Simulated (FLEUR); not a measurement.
LiBi:

```xyz
2
Lattice="3.3206 0.0000 0.0000 0.0000 3.3206 0.0000 0.0000 0.0000 4.3198" Properties=species:S:1:pos:R:3 pbc="T T T"
Bi    0.0000    0.0000    0.0000
Li    1.6603    1.6603    2.1599
```

The cell comes from a database or a generator and needn't be the stable form of this composition.

* Program: FLEUR MaX-R8.1 (later development tree)
* Task: single point
* Functional: PBE
* Potentials or basis: all-electron
* Basis: FLAPW
* Kmax: 4.1 1/bohr
* k mesh: 8 × 8 × 6
* Occupations: fermi-dirac, width 0.05 eV
* Spin: no spin polarisation
* Gmax: 12.7 1/bohr
* Muffin-tin radii: Bi 2.66, Li 2.13 bohr
* lmax: Bi 11, Li 11
* Local orbitals a species: Bi 5, Li 3
* Max iterations: 60
* Mixing factor: 0.05
* Mixer: Anderson
* Mixer history: 15
* Density convergence: 1e-05 me/bohr^3

On this cell: largest force under 0.003 eV/Å; band gap on the k mesh none (metal or under the smearing width).

The same run follows on a disturbed copy (atoms moved at random, drawn with an rms of 0.05 Å):

```xyz
2
Lattice="3.3206 0.0000 0.0000 0.0000 3.3206 0.0000 0.0000 0.0000 4.3198" Properties=species:S:1:pos:R:3 pbc="T T T"
Bi    0.0124   -0.0327   -0.0336
Li    1.6710    1.6840    2.1414
```

What changes?

The energy (extrapolated to zero smearing) moves by +0.7 meV/atom; largest force 0.047 eV/Å; band gap on the k mesh none (metal or under the smearing width).

Forces in eV/Å, atoms in the order of the input:
```
Bi  -0.001  0.041  0.023
Li   0.001 -0.041 -0.023
```

Caveats: spin-orbit coupling is left out, which moves the levels of the heavy elements.

Cost: of two timed runs behind this (PBE single point; inputs of 2 atoms), the shorter took 1.7 min of wall time and the longer 18 min, on one thread of Arm Neoverse V1. Launch command: `inpgen -f crystal.txt -profile fastHighL; fleur_MPI`. The hosts were shared, so the times are rough.
